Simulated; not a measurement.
Geometry optimisation: input, command and trajectory.

```yaml
crystal:
  lattice:
    - [0.0, 0.0, -6.3938254072]
    - [3.8810974672, -6.7222580023, 0.0]
    - [-7.7621949344, 0.0, 0.0]
  atoms:
    - { symbol: Ni, position: [0.4934098499, 0.3333333333, 0.1666666667], spin: 2.0 }
    - { symbol: Ga, position: [0.5032043723, 0.8339872955, 0.167974591] }
    - { symbol: Ga, position: [0.5032043723, 0.332025409, 0.6660127045] }
    - { symbol: Ga, position: [0.5032043723, 0.8339872955, 0.6660127045] }
    - { symbol: Ga, position: [-0.0007348845, 0.1694366658, 0.3305633342] }
    - { symbol: Ga, position: [-0.0007348845, 0.6611266684, 0.3305633342] }
    - { symbol: Ga, position: [-0.0007348845, 0.1694366658, 0.8388733316] }
    - { symbol: Ga, position: [0.0034181811, 0.6666666667, 0.8333333333] }
    - { symbol: P, position: [0.1467697445, 0.3333333333, 0.1666666667] }
    - { symbol: P, position: [0.125421117, 0.8340882804, 0.1681765609] }
    - { symbol: P, position: [0.125421117, 0.3318234391, 0.6659117196] }
    - { symbol: P, position: [0.125421117, 0.8340882804, 0.6659117196] }
    - { symbol: P, position: [0.617989576, 0.1785851885, 0.3214148115] }
    - { symbol: P, position: [0.617989576, 0.642829623, 0.3214148115] }
    - { symbol: P, position: [0.617989576, 0.1785851885, 0.857170377] }
    - { symbol: P, position: [0.6267616822, 0.6666666667, 0.8333333333] }
  host:
    lattice:
      - [3.8810974672, 0.0, 0.0]
      - [-1.9405487336, 3.3611290012, 0.0]
      - [0.0, 0.0, 6.3938254072]
    atoms:
      - { symbol: Ga, position: [0.6666666667, 0.3333333333, 0.4999503395] }
      - { symbol: Ga, position: [0.3333333333, 0.6666666667, -4.96605e-05] }
      - { symbol: P, position: [0.6666666667, 0.3333333333, 0.8740496605] }
      - { symbol: P, position: [0.3333333333, 0.6666666667, 0.3740496605] }
total_charge: -1
basis:
  ecutwfc: 420
  xc_grid: 2
kpoints:
  mp_grid: { grid: [2, 2, 2], shift: [0.0, 0.0, 0.0] }
hamiltonian:
  xc: pbe
scf:
  occupations: { method: gaussian, width: 0.01 }
output:
  forces: true
  stress: false
  eigenvalues: true
  populations: true
  charged_corrections:
    defect_position: [0.50004966, 0.33333333, 0.16666667]
    epsilon: [[12.175, 0.0, 0.0], [0.0, 12.175, 0.0], [0.0, 0.0, 12.9624]]
  write_density: true
  write_potential: true
  elf: true
  volumetric_format: npy
magnetization:
  spin_polarized: true
relax:
  adjacent_minimum: "off"
  f_tol: 0.025
  max_steps: 45
```

```bash
dft run input.yaml --threads 4 --pin off --max-ram 10240MiB --backend cpu --events-out ev --progress --plain --runs-dir out
```

Level of theory: DFT PBE, scalar-relativistic, plane waves, PAW.

The cell holds a point defect: Ni on a Ga site (b), charge −1.

Of 4 frames 3 are shown, positions in Å and forces in eV/Å; the SCF threshold varies from step to step.

```xyz
16
Lattice="0.0000 0.0000 -6.3938 3.8811 -6.7223 0.0000 -7.7622 0.0000 0.0000" Properties=species:S:1:pos:R:3:forces:R:3 pbc="T T T" step=1 free_energy_over_end_meV_per_atom=2.36
Ni    0.0000   -2.2408   -3.1548    0.0000    0.0000   -0.0392
Ga    1.9329   -5.6063   -3.2174   -0.1962   -0.1133   -0.0373
Ga   -3.8811   -2.2320   -3.2174    0.0000    0.2266   -0.0373
Ga   -1.9329   -5.6063   -3.2174    0.1962   -0.1133   -0.0373
Ga   -1.9083   -1.1390    0.0047    0.1364   -0.0787    0.3952
Ga    0.0000   -4.4443    0.0047    0.0000    0.1575    0.3952
Ga   -5.8539   -1.1390    0.0047   -0.1364   -0.0787    0.3952
Ga   -3.8811   -4.4815   -0.0219    0.0000    0.0000    0.0466
P     0.0000   -2.2408   -0.9384    0.0000    0.0000    0.0562
P     1.9318   -5.6070   -0.8019    0.0403    0.0233   -0.1470
P    -3.8811   -2.2306   -0.8019    0.0000   -0.0466   -0.1470
P    -1.9318   -5.6070   -0.8019   -0.0403    0.0233   -0.1470
P    -1.8018   -1.2005   -3.9513   -0.0875    0.0505   -0.2319
P     0.0000   -4.3213   -3.9513    0.0000   -0.1011   -0.2319
P    -5.9604   -1.2005   -3.9513    0.0875    0.0505   -0.2319
P    -3.8811   -4.4815   -4.0074    0.0000    0.0000   -0.0004
16
Lattice="0.0000 0.0000 -6.3938 3.8811 -6.7223 0.0000 -7.7622 0.0000 0.0000" Properties=species:S:1:pos:R:3:forces:R:3 pbc="T T T" step=2 free_energy_over_end_meV_per_atom=0.19
Ni    0.0000   -2.2408   -3.1581    0.0000    0.0000   -0.0017
Ga    1.9148   -5.6168   -3.2273   -0.0323   -0.0186    0.0146
Ga   -3.8811   -2.2110   -3.2273    0.0000    0.0373    0.0146
Ga   -1.9148   -5.6168   -3.2273    0.0323   -0.0186    0.0146
Ga   -1.9006   -1.1434    0.0270    0.0226   -0.0131    0.1142
Ga    0.0000   -4.4354    0.0270    0.0000    0.0262    0.1142
Ga   -5.8616   -1.1434    0.0270   -0.0226   -0.0131    0.1142
Ga   -3.8811   -4.4815   -0.0162    0.0000    0.0000   -0.0251
P     0.0000   -2.2408   -0.9357    0.0000    0.0000    0.0198
P     1.9296   -5.6082   -0.8100    0.0155    0.0089   -0.0397
P    -3.8811   -2.2282   -0.8100    0.0000   -0.0179   -0.0397
P    -1.9296   -5.6082   -0.8100   -0.0155    0.0089   -0.0397
P    -1.8018   -1.2005   -3.9611   -0.0435    0.0251   -0.0703
P     0.0000   -4.3212   -3.9611    0.0000   -0.0503   -0.0703
P    -5.9604   -1.2005   -3.9611    0.0435    0.0251   -0.0703
P    -3.8811   -4.4815   -3.9959    0.0000    0.0000   -0.0494
16
Lattice="0.0000 0.0000 -6.3938 3.8811 -6.7223 0.0000 -7.7622 0.0000 0.0000" Properties=species:S:1:pos:R:3:forces:R:3 pbc="T T T" step=4 free_energy_over_end_meV_per_atom=0.00
Ni    0.0000   -2.2408   -3.1563    0.0000    0.0000    0.0042
Ga    1.9128   -5.6179   -3.2294    0.0031    0.0018    0.0084
Ga   -3.8811   -2.2087   -3.2294    0.0000   -0.0036    0.0084
Ga   -1.9128   -5.6179   -3.2294   -0.0031    0.0018    0.0084
Ga   -1.8999   -1.1438    0.0386    0.0097   -0.0056   -0.0022
Ga    0.0000   -4.4346    0.0386    0.0000    0.0112   -0.0022
Ga   -5.8623   -1.1438    0.0386   -0.0097   -0.0056   -0.0022
Ga   -3.8811   -4.4815   -0.0276    0.0000    0.0000   -0.0205
P     0.0000   -2.2408   -0.9305    0.0000    0.0000    0.0037
P     1.9279   -5.6092   -0.8138    0.0063    0.0036   -0.0021
P    -3.8811   -2.2262   -0.8138    0.0000   -0.0072   -0.0021
P    -1.9279   -5.6092   -0.8138   -0.0063    0.0036   -0.0021
P    -1.8035   -1.1995   -3.9616   -0.0162    0.0093   -0.0029
P     0.0000   -4.3232   -3.9616    0.0000   -0.0187   -0.0029
P    -5.9587   -1.1995   -3.9616    0.0162    0.0093   -0.0029
P    -3.8811   -4.4815   -4.0070    0.0000    0.0000    0.0089
```

Time: 26 s on 4 threads of Arm Neoverse V1, with other jobs on the host, peak memory 1 GiB.